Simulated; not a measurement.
# AuCN: two-dimensional strain map

All numbers below come from an electronic-structure code, DFT PBE+D3(BJ), scalar-relativistic, plane waves, PAW. The runs took a 420 eV cutoff, a Γ-centred 9×9×6 mesh and Gaussian smearing (0.05 eV). Spin–orbit coupling is left out, which can shift energies with elements as heavy as these. No spin polarisation. Energies are free energies at this smearing, counted from the undisturbed cell; pressure is positive in compression.

The starting cell (relaxed at this level; it needn't be the usual structure):

```yaml
crystal:
  lattice:
    - [3.37834, 0.00000, 0.00000]
    - [-1.68917, 2.92573, 0.00000]
    - [0.00000, 0.00000, 5.08333]
  atoms:
    - { symbol: C, position: [0.00000, 0.00000, 0.39921] }
    - { symbol: Au, position: [0.00000, 0.00000, 0.01900] }
    - { symbol: N, position: [0.00000, 0.00000, 0.62779] }
```

The cell is strained by p along both x and y and by q along z, fractional coordinates fixed. Points are written (p, q).

Energy above the undisturbed cell in meV/atom (a dash: not computed):

```csv
p \ q,-0.080,-0.040,0.000,0.040,0.080
-0.080,484.5,137.6,36.6,104.8,?
-0.040,?,104.9,7.0,78.4,–
0.000,–,–,0.0,–,–
```

Task: Fill in the withheld energies.

Result: (-0.080, 0.080): 286.0; (-0.040, -0.080): 448.3.

Cost: 10 of the runs behind this (PBE+D3(BJ) single point; inputs of 3 atoms) needed 3.6 to 4.4 s of wall time each (median 4.2 s), on one thread (processor not recorded). The program was a development build.
